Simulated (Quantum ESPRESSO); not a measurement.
## PbSe (Fm-3m): a volume series of phonon spectra

Which modes of PbSe drive its thermal expansion?

Measurements to reproduce:
- heat capacity C_P per formula unit 50 J/mol/K near room temperature (given in “The role of ionized impurity scattering on the thermoelectric performances of rock salt AgPbmSnSe2+m”, 2016, arxiv:1604.03822)

Calculated with Quantum ESPRESSO 7.5; DFT LDA, scalar-relativistic, plane waves, GBRV ultrasoft pseudopotentials.

## 1. The structure

The structure is cubic, space group Fm-3m (No. 225). Conventional cell: a = 6.121 Å, b = 6.121 Å, c = 6.121 Å, α = 90.00°, β = 90.00°, γ = 90.00°. Nearest to Pb lie 6 Se at 3.06 Å. Nearest to Se lie 6 Pb at 3.06 Å. Farther neighbours and most contacts between anions are not listed.

## 2. Probe on a coarse mesh

Before spending time, one coarse run tells the gap and the pressure of the starting cell.

File probe.in:

```
&control
   calculation = 'scf'
   prefix = 'x'
   outdir = './tmp'
   pseudo_dir = './pseudo'
   tprnfor = .true.
   tstress = .true.
   verbosity = 'high'
/
&system
   ibrav = 0
   nat = 2
   ntyp = 2
   ecutwfc = 40.0
   ecutrho = 240.0
   occupations = 'smearing'
   smearing = 'gaussian'
   degauss = 0.01
/
&electrons
   conv_thr = 1.0d-07
   mixing_beta = 0.7
   electron_maxstep = 100
/
ATOMIC_SPECIES
 Pb    207.2000  Pb.upf
 Se     78.9710  Se.upf
CELL_PARAMETERS angstrom
     0.000000000    3.060650000    3.060650000
     3.060650000    0.000000000    3.060650000
     3.060650000    3.060650000    0.000000000
ATOMIC_POSITIONS crystal
 Pb     0.000000000   0.000000000   0.000000000
 Se     0.500000000   0.500000000   0.500000000
K_POINTS automatic
 6 6 6 0 0 0
```

The run is started by

```console
$ OMP_NUM_THREADS=1 mpirun -n 8 pw.x -nk 8 -in probe.in > probe.out
```

The log of the run:

```text
Program PWSCF v.7.5

     This program is part of the open-source Quantum ESPRESSO suite
     for quantum simulation of materials; please cite
         "P. Giannozzi et al., J. Phys.:Condens. Matter 21 395502 (2009);
         "P. Giannozzi et al., J. Phys.:Condens. Matter 29 465901 (2017);
         "P. Giannozzi et al., J. Chem. Phys. 152 154105 (2020);
     in publications or presentations arising from this work. More details at

     Message from routine setup:
     using ibrav=0 with symmetry is DISCOURAGED, use correct ibrav instead

     G-vector sticks info
     --------------------
     sticks:   dense  smooth     PW     G-vecs:    dense   smooth      PW
     Sum        1111     745    223                24309    13323    2229

     Using Slab Decomposition

     bravais-lattice index     =            0
     lattice parameter (alat)  =       8.1795  a.u.
     unit-cell volume          =     386.9614 (a.u.)^3
     number of atoms/cell      =            2
     number of atomic types    =            2
     number of electrons       =        20.00
     number of Kohn-Sham states=           14
     kinetic-energy cutoff     =      40.0000  Ry
     charge density cutoff     =     240.0000  Ry
     scf convergence threshold =      1.0E-07
     mixing beta               =       0.7000
     number of iterations used =            8  plain     mixing
     Exchange-correlation= SLA  PZ   NOGX NOGC
                           (   1   1   0   0   0   0   0)

     celldm(1)=   8.179515  celldm(2)=   0.000000  celldm(3)=   0.000000
     celldm(4)=   0.000000  celldm(5)=   0.000000  celldm(6)=   0.000000

     crystal axes: (cart. coord. in units of alat)
               a(1) = (   0.000000   0.707107   0.707107 )
               a(2) = (   0.707107   0.000000   0.707107 )
               a(3) = (   0.707107   0.707107   0.000000 )

     reciprocal axes: (cart. coord. in units 2 pi/alat)
               b(1) = ( -0.707107  0.707107  0.707107 )
               b(2) = (  0.707107 -0.707107  0.707107 )
               b(3) = (  0.707107  0.707107 -0.707107 )

     PseudoPot. # 1 for Pb read from file:
     ./pseudo/Pb.upf
     Pseudo is Ultrasoft + core correction, Zval = 14.0
     Using radial grid of  899 points,  6 beta functions with:
                l(1) =   0
                l(2) =   0
                l(3) =   1
                l(4) =   1
                l(5) =   2
                l(6) =   2
     Q(r) pseudized with  6 coefficients,  rinner =    1.000   1.000   1.000
                                                       1.000   1.000

     PseudoPot. # 2 for Se read from file:
     ./pseudo/Se.upf
     Pseudo is Ultrasoft + core correction, Zval =  6.0
     Using radial grid of  877 points,  6 beta functions with:
                l(1) =   0
                l(2) =   0
                l(3) =   1
                l(4) =   1
                l(5) =   2
                l(6) =   2
     Q(r) pseudized with  8 coefficients,  rinner =    1.300   1.300   1.300
                                                       1.300   1.300

     atomic species   valence    mass     pseudopotential
     Pb               14.00   207.20000     Pb( 1.00)
     Se                6.00    78.97100     Se( 1.00)

     48 Sym. Ops., with inversion, found

                                    s                        frac. trans.

      isym =  1     identity

 cryst.   s( 1) = (     1          0          0      )
                  (     0          1          0      )
                  (     0          0          1      )

 cart.    s( 1) = (  1.0000000 -0.0000000  0.0000000 )
                  ( -0.0000000  1.0000000  0.0000000 )
                  ( -0.0000000  0.0000000  1.0000000 )

      isym =  2     180 deg rotation - cart. axis [0,0,1]

 cryst.   s( 2) = (     0          1         -1      )
                  (     1          0         -1      )
                  (     0          0         -1      )

 cart.    s( 2) = ( -1.0000000  0.0000000  0.0000000 )
                  (  0.0000000 -1.0000000  0.0000000 )
                  (  0.0000000 -0.0000000  1.0000000 )

      isym =  3     180 deg rotation - cart. axis [0,1,0]

 cryst.   s( 3) = (     0         -1          1      )
                  (     0         -1          0      )
                  (     1         -1          0      )

 cart.    s( 3) = ( -1.0000000 -0.0000000 -0.0000000 )
                  (  0.0000000  1.0000000 -0.0000000 )
                  (  0.0000000  0.0000000 -1.0000000 )

      isym =  4     180 deg rotation - cart. axis [1,0,0]

 cryst.   s( 4) = (    -1          0          0      )
                  (    -1          0          1      )
                  (    -1          1          0      )

 cart.    s( 4) = (  1.0000000  0.0000000 -0.0000000 )
                  ( -0.0000000 -1.0000000 -0.0000000 )
                  ( -0.0000000 -0.0000000 -1.0000000 )

      isym =  5     180 deg rotation - cart. axis [1,1,0]

 cryst.   s( 5) = (    -1          0          1      )
[...]
cart.    s( 5) = ( -0.0000000  1.0000000 -0.0000000 )
[...]
isym =  6     180 deg rotation - cart. axis [1,-1,0]

 cryst.   s( 6) = (     0         -1          0      )
[...]
cart.    s( 6) = (  0.0000000 -1.0000000 -0.0000000 )
[...]
isym =  7      90 deg rotation - cart. axis [0,0,-1]

 cryst.   s( 7) = (     0          1          0      )
[...]
cart.    s( 7) = (  0.0000000  1.0000000  0.0000000 )
[...]
isym =  8      90 deg rotation - cart. axis [0,0,1]

 cryst.   s( 8) = (     1          0         -1      )
[...]
cart.    s( 8) = ( -0.0000000 -1.0000000  0.0000000 )
[...]
isym =  9     180 deg rotation - cart. axis [1,0,1]

 cryst.   s( 9) = (    -1          1          0      )
[...]
cart.    s( 9) = (  0.0000000  0.0000000  1.0000000 )
[...]
isym = 10     180 deg rotation - cart. axis [-1,0,1]

 cryst.   s(10) = (     0          0         -1      )
[...]
cart.    s(10) = ( -0.0000000  0.0000000 -1.0000000 )
[...]
isym = 11      90 deg rotation - cart. axis [0,1,0]

 cryst.   s(11) = (     0          0          1      )
[...]
cart.    s(11) = ( -0.0000000 -0.0000000  1.0000000 )
[...]
isym = 12      90 deg rotation - cart. axis [0,-1,0]

 cryst.   s(12) = (     1         -1          0      )
[...]
5.5961   7.0141   9.7416  12.3096  12.3096  12.9892

     occupation numbers
     1.0000   1.0000   1.0000   1.0000   1.0000   1.0000   1.0000   1.0000
     1.0000   1.0000   0.0000   0.0000   0.0000   0.0000

          k = 0.3536 0.1179-0.1179 (  1651 PWs)   bands (ev):

    -8.9272  -8.8879  -8.8866  -8.8635  -8.8566  -5.0912  -0.0230   5.4574
     5.4814   6.4586   9.7442  11.4171  11.6344  13.3152

     occupation numbers
     1.0000   1.0000   1.0000   1.0000   1.0000   1.0000   1.0000   1.0000
     1.0000   1.0000   0.0000   0.0000   0.0000   0.0000

          k =-0.2357-0.4714 0.4714 (  1653 PWs)   bands (ev):

    -8.9345  -8.8979  -8.8791  -8.8590  -8.8485  -4.6449  -0.7815   5.0554
     5.7439   6.3868   9.5776  10.5161  11.2190  14.7477

     occupation numbers
     1.0000   1.0000   1.0000   1.0000   1.0000   1.0000   1.0000   1.0000
     1.0000   1.0000   0.0000   0.0000   0.0000   0.0000

          k =-0.1179-0.3536 0.3536 (  1644 PWs)   bands (ev):

    -8.9212  -8.9028  -8.8763  -8.8587  -8.8574  -4.7655  -0.6556   4.7405
     6.2894   7.1386   8.8985   9.8059  11.7164  15.1910

     occupation numbers
     1.0000   1.0000   1.0000   1.0000   1.0000   1.0000   1.0000   1.0000
     1.0000   1.0000   0.0000   0.0000   0.0000   0.0000

          k = 0.0000-0.2357 0.2357 (  1646 PWs)   bands (ev):

[...]
occupation numbers
[...]
k = 0.4714 0.0000-0.0000 (  1668 PWs)   bands (ev):

[...]
occupation numbers
[...]
k =-0.1179-0.5893 0.5893 (  1662 PWs)   bands (ev):

[...]
occupation numbers
[...]
k =-0.0000-0.4714 0.4714 (  1668 PWs)   bands (ev):

[...]
occupation numbers
[...]
k =-0.7071 0.0000 0.0000 (  1660 PWs)   bands (ev):

    -9.0185  -8.9032  -8.8656  -8.8382  -8.8382  -4.3556   0.3294   2.8333
[...]
occupation numbers
     1.0000   1.0000   1.0000   1.0000   1.0000   1.0000   1.0000   1.0000
[...]
k =-0.2357-0.4714 0.7071 (  1657 PWs)   bands (ev):

    -8.9529  -8.8879  -8.8848  -8.8560  -8.8507  -4.6774  -0.3427   4.3847
[...]
occupation numbers
     1.0000   1.0000   1.0000   1.0000   1.0000   1.0000   1.0000   1.0000
     1.0000   1.0000   0.0000   0.0000   0.0000   0.0000

          k =-0.1179-0.3536 0.5893 (  1652 PWs)   bands (ev):

    -8.9625  -8.8915  -8.8715  -8.8678  -8.8440  -4.4323  -0.5341   4.0490
     4.2593   7.0282   9.3657  12.0511  12.4337  15.1863

     occupation numbers
     1.0000   1.0000   1.0000   1.0000   1.0000   1.0000   1.0000   1.0000
     1.0000   1.0000   0.0000   0.0000   0.0000   0.0000

          k =-0.7071 0.2357 0.0000 (  1646 PWs)   bands (ev):

    -8.9916  -8.8877  -8.8792  -8.8552  -8.8382  -4.3339  -0.1557   3.1931
     4.0545   6.2010  10.6980  12.1555  13.2403  14.2961

     occupation numbers
     1.0000   1.0000   1.0000   1.0000   1.0000   1.0000   1.0000   1.0000
     1.0000   1.0000   0.0000   0.0000   0.0000   0.0000

     the Fermi energy is     7.9064 ev

!    total energy              =    -207.29383130 Ry
     estimated scf accuracy    <       0.00000002 Ry
     smearing contrib. (-TS)   =      -0.00012945 Ry
     internal energy E=F+TS    =    -207.29370186 Ry

     The total energy is F=E-TS. E is the sum of the following terms:
     one-electron contribution =     -39.78771637 Ry
     hartree contribution      =      32.66012189 Ry
     xc contribution           =     -92.38530367 Ry
     ewald contribution        =    -107.78080371 Ry

     convergence has been achieved in   7 iterations

     negative rho (up, down):  1.519E-02 0.000E+00

     Forces acting on atoms (cartesian axes, Ry/au):

     atom    1 type  1   force =     0.00000000    0.00000000    0.00000000
     atom    2 type  2   force =    -0.00000000    0.00000000    0.00000000
     The non-local contrib.  to forces
     atom    1 type  1   force =    -0.00000000    0.00000000   -0.00000000
     atom    2 type  2   force =    -0.00000000   -0.00000000    0.00000000
     The ionic contribution  to forces
     atom    1 type  1   force =    -0.00000000   -0.00000000   -0.00000000
     atom    2 type  2   force =    -0.00000000    0.00000000   -0.00000000
     The local contribution  to forces
     atom    1 type  1   force =     0.00000000    0.00000000    0.00000000
     atom    2 type  2   force =     0.00000000   -0.00000000    0.00000000
     The core correction contribution to forces
     atom    1 type  1   force =     0.00000000    0.00000000    0.00000000
     atom    2 type  2   force =     0.00000000    0.00000000    0.00000000
     The Hubbard contrib.    to forces
     atom    1 type  1   force =     0.00000000    0.00000000    0.00000000
     atom    2 type  2   force =     0.00000000    0.00000000    0.00000000
     The SCF correction term to forces
     atom    1 type  1   force =     0.00000000   -0.00000000    0.00000000
     atom    2 type  2   force =    -0.00000000    0.00000000    0.00000000

     Total force =     0.000000     Total SCF correction =     0.000000

     Computing stress (Cartesian axis) and pressure

     negative rho (up, down):  1.519E-02 0.000E+00
          total   stress  (Ry/bohr**3)                   (kbar)     P=      -23.12
  -0.00015717   0.00000000   0.00000000          -23.12        0.00        0.00
   0.00000000  -0.00015717   0.00000000            0.00      -23.12        0.00
   0.00000000   0.00000000  -0.00015717            0.00        0.00      -23.12

     kinetic stress (kbar)   8144.31      0.00     -0.00
                               -0.00   8144.31      0.00
                                0.00      0.00   8144.31

     local   stress (kbar)   -223.19     -0.00      0.00
                               -0.00   -223.19      0.00
                                0.00      0.00   -223.19

     nonloc. stress (kbar)   5800.73     -0.00     -0.00
                               -0.00   5800.73     -0.00
                               -0.00     -0.00   5800.73

     hartree stress (kbar)   4138.63     -0.00     -0.00
                               -0.00   4138.63     -0.00
                               -0.00     -0.00   4138.63

     exc-cor stress (kbar)  23567.07      0.00      0.00
                                0.00  23567.07      0.00
                                0.00      0.00  23567.07

     corecor stress (kbar) -27792.88      0.00     -0.00
                                0.00 -27792.88     -0.00
                               -0.00     -0.00 -27792.88

     ewald   stress (kbar) -13657.78      0.00      0.00
                                0.00 -13657.78      0.00
                                0.00      0.00 -13657.78

     hubbard stress (kbar)      0.00      0.00      0.00
                                0.00      0.00      0.00
                                0.00      0.00      0.00

     DFT-D   stress (kbar)      0.00      0.00      0.00
[...]
XDM     stress (kbar)      0.00      0.00      0.00
[...]
dft-nl  stress (kbar)      0.00      0.00      0.00
                                0.00      0.00      0.00
                                0.00      0.00      0.00

     TS-vdW  stress (kbar)      0.00      0.00      0.00
                                0.00      0.00      0.00
                                0.00      0.00      0.00

     MDB     stress (kbar)      0.00      0.00      0.00
                                0.00      0.00      0.00
                                0.00      0.00      0.00

     3D-RISM stress (kbar)      0.00      0.00      0.00
                                0.00      0.00      0.00
                                0.00      0.00      0.00

     Writing all to output data dir ./tmp/x.save/ :
     XML data file, charge density, pseudopotentials, collected wavefunctions

   JOB DONE.
```

Run time: 2.4 s. Hardware: 8 MPI ranks of Arm Neoverse V1, shared host.

Numbers from this step:

- volume per atom: 28.67 Å³
- pressure: -2.312 GPa
- gap on the k-mesh: 0.1883 eV

The start is under -2.3 GPa at this level and looks like an insulator or semiconductor on this mesh.

(Part 1 of 6 ends here.)

[Logs are printed without paths, hosts, clocks, repeated set-up lines and the standing remarks that a program may print on its own settings, such as how far it seeks lower states.]

[Hosts, paths, dates, database ids (printed as entryN), source tags and the programs' standing remarks are cut or masked in the printed files.]

[A step with changed settings may run another functional than the one named; its input shows which.]

[Of the runs on displaced cells, only some may be shown.]
